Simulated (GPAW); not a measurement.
ScF3:

```xyz
4
Lattice="4.0125 0.0000 0.0000 0.0000 4.0125 0.0000 0.0000 0.0000 4.0125" Properties=species:S:1:pos:R:3 pbc="T T T"
Sc    0.0000    0.0000    0.0000
F     0.0000    0.0000    2.0062
F     0.0000    2.0062    0.0000
F     2.0062    0.0000    0.0000
```

* Program: GPAW 26.7.0
* Task: relaxation of cell and atoms
* Functional: revPBE
* Dispersion: D3(op)
* Potentials or basis: the program's PAW data sets (release 1.2.1) made for this functional
* Cutoff: 800 eV
* Basis: pw
* k mesh: 7 × 7 × 7
* Occupations: fermi-dirac, width 0.05 eV
* Spin: no spin polarisation

At the start: pressure 2.9 GPa; volume 16.15 Å³/atom.

Q: How do energy, volume and symmetry change on relaxing?

A: Over 3 steps the energy falls by 8.4 meV/atom and the volume is 16.61 Å³/atom (+2.9 %); space group Pm-3m (No. 221, to 0.05 Å).

Step by step:
| step | energy change (eV) | largest force (eV/Å) | pressure (GPa) | volume (Å³) |
| --- | --- | --- | --- | --- |
| 1 | 0.0000 | 0.0000 | 2.88 | 64.60 |
| 2 | -0.0052 | 0.0000 | 2.55 | 64.80 |
| 3 | -0.0336 | 0.0000 | 0.08 | 66.45 |

Final structure:
```
Sc F
1.0
     4.05040    0.00000    0.00000
     0.00000    4.05040    0.00000
     0.00000    0.00000    4.05040
Sc F
1 3
Cartesian
  0.0000 0.0000 0.0000
  0.0000 0.0000 2.0252
  0.0000 2.0252 0.0000
  2.0252 0.0000 0.0000
```

Caveat: the real-space grid changes only in steps as the cell moves.

Time and hardware: the GPAW run behind this (4 atoms in its input) took 92 s of wall time on one thread of Arm Neoverse V2. The host was shared, so the time is rough.
